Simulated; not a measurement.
# C: the effect of functional

C:

```
CELL_PARAMETERS angstrom
1.21652 0.70236 8.17067
-1.21652 0.70236 8.17067
0.00000 -1.40472 8.17067
ATOMIC_POSITIONS crystal
C 0.08717 0.08717 0.08717
C 0.75385 0.75385 0.75385
C 0.24615 0.24615 0.24615
C 0.91283 0.91283 0.91283
```

This isn't the form of C at room conditions, which is graphite.

The cell isn't the ideal one: volume scaled by 0.96.

Alike in all runs:

- Program: an electronic-structure code
- Task: single point
- Potentials or basis: all-electron LAPW, scalar-relativistic
- Basis error allowed: 0.002 eV/atom
- k mesh: 12 × 12 × 12
- Occupations: fermi-dirac, width 0.05 eV
- Spin: no spin polarisation

```csv
functional,cutoff,gap on the mesh (eV),pressure (GPa)
LDA,495 eV (chosen from the basis error),0.20,3.3
PBEsol,492 eV (chosen from the basis error),?,?
r2SCAN,491 eV (chosen from the basis error),0.21,6.5
```

What does the run with functional PBEsol give?

gap on the mesh 0.20 eV; pressure 7.6 GPa.

A k mesh can miss the band edges.

Wall-clock times with 4 atoms in the input: LDA single point, 40 s; r2SCAN single point, 41 s; PBEsol single point, 42 s. They ran on 2 threads of Arm Neoverse V1. The times give a sense of scale, and aren't a controlled comparison. The hosts were shared, so the times are rough. The program was a development build.
